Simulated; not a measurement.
Gradients around a point defect in WF6 with sulfur replacing F

Defect: sulfur replacing F, cell charge -1, 56 atoms; a supercell of WF6 (space group Pnma) built from a Materials Project structure (computed, not necessarily an observed phase), with the ions relaxed around the defect (PBE).

```
W S F
1.0
     0.00000    8.53872    4.96241
     9.38513    0.00000    4.96241
     9.38513    8.53872    0.00000
W S F
8 1 47
Direct
  0.48116 0.10891 0.26642
  0.97992 0.60790 0.76968
  0.10443 0.98525 0.14281
  0.60880 0.47930 0.64705
  0.01674 0.39207 0.22614
  0.51387 0.89329 0.73221
  0.40541 0.52150 0.36266
  0.89303 0.01346 0.85811
  0.12405 0.45964 0.29463
  0.61302 0.95121 0.78637
  0.94329 0.10607 0.65223
  0.46177 0.62565 0.15080
  0.53290 0.89639 0.37114
  0.04052 0.40013 0.85951
  0.40030 0.53715 0.69618
  0.89592 0.04385 0.19866
  0.98615 0.22383 0.76305
  0.49732 0.72817 0.27488
  0.22106 0.48249 0.00830
  0.72167 0.97275 0.52826
  0.52059 0.27041 0.73682
  0.00567 0.77870 0.23608
  0.26893 0.02510 0.46984
  0.77147 0.51488 0.97783
  0.31158 0.31330 0.45476
  0.79570 0.80507 0.95357
  0.79474 0.28669 0.43510
  0.30296 0.81237 0.93571
  0.20781 0.19355 0.04115
  0.69854 0.68917 0.55554
  0.69428 0.19333 0.06184
  0.18771 0.70588 0.55721
  0.34813 0.41897 0.57500
  0.83884 0.91558 0.06780
  0.91483 0.33234 0.16442
  0.41358 0.83364 0.67976
  0.31224 0.92166 0.08902
  0.81751 0.42285 0.59979
  0.43933 0.32408 0.15604
  0.92000 0.81648 0.67203
  0.16205 0.08057 0.93219
  0.67811 0.57739 0.43261
  0.57484 0.16537 0.32512
  0.08210 0.67432 0.81489
  0.19403 0.57696 0.42425
  0.68169 0.06946 0.91898
  0.06719 0.17335 0.31736
  0.55809 0.67782 0.84298
  0.10498 0.96173 0.79553
  0.61409 0.46583 0.30196
  0.95070 0.60062 0.12089
  0.46415 0.10617 0.62829
  0.54295 0.38327 0.85997
  0.04894 0.88584 0.35279
  0.38733 0.04776 0.21075
  0.88299 0.55050 0.71304
```

Sites (sets of like atoms) are named by element and the number of their first atom in this list.

The defect sits at fractional position (0.1240, 0.4596, 0.2946).

Level of theory: DFT, PBE, plane waves and PAW, scalar-relativistic, 420 eV cutoff, Γ-centred 3×3×3 k-points, Fermi–Dirac smearing 0.01 eV, cell charge -1.

C_Q = eQV_zz/h, which is 24.18 MHz for Q = 1 b and V_zz = 10²¹ V/m²; η = (V_xx − V_yy)/V_zz.

Moments used: Q(33S) = -69.40 mb. A dash for C_Q marks nuclei without such a moment.

The last gradient column comes from a run on the pure host: its own cell of 28 atoms at the same lattice, PBE, 3×3×5 k-points, ions relaxed with PBE. Small differences can come from the two k-meshes.

Task: What gradients do the nuclei at and around the defect feel?

Result: The run is not spin-polarised.

```tsv
site	atoms alike	distance (Å)	V_zz (10²¹ V/m²)	η	C_Q (MHz)	V_zz (η) in the pure host
S	1	0.00	-8.55	0.04	14.3	F 4.68 (0.02)
W5	1	2.15	-24.2	0.07	–	0.75 (0.86)
F25	1	2.98	4.90	0.14	–	4.85 (0.06)
F51	1	2.98	7.21	0.71	–	4.68 (0.02)
F27	1	2.98	7.16	0.69	–	4.85 (0.06)
F12	1	3.01	4.67	0.19	–	4.68 (0.02)
F19	1	3.01	7.13	0.61	–	4.76 (0.03)
F47	1	3.02	7.03	0.60	–	4.69 (0.03)
F45	1	3.02	4.47	0.04	–	4.69 (0.03)
W3	1	4.56	-3.80	0.57	–	0.75 (0.86)
F14	1	6.32	4.61	0.07	–	4.68 (0.02)
W2	1	6.50	3.44	0.59	–	0.75 (0.86)
```

The nearest sites are listed, then the nearest (where missing) and the farthest of each element, and those where the tensor moves most: 12 of 56 sites, with |V_zz| up to 6.02 on the others.

Against the pure host, among the host's own atoms, the gradient tensor moves most on W5 at 2.15 Å, by 23.9 along its most changed direction (V_zz from 0.75 to -24.2, now along another axis); on W2, the farthest listed (6.50 Å), it moves by 3.10. On W5 and W2 the largest value lies along another axis than in the host, so the two V_zz can't be compared directly.

The impurity has 1 W at 2.15 Å.

The defect repeats with the cell of 56 atoms, so it feels its images. F14 and W2 lie about as near to a second image as to the first, so V_zz and η there (zeros too) aren't those beside a lone defect. A uniform background compensates the cell's charge. Without spin–orbit coupling the gradients at and beside W can be off by some per cent, at some sites by more.

The relaxation (8 steps) took 17 min of wall time (69 min of CPU time) and 6.1 GiB at its peak, on 4 threads of Arm Neoverse V1 (aarch64; 8 cores open to the job, memory cap 8.0 GiB, no GPU), a shared host with a load of 0.3 a core.
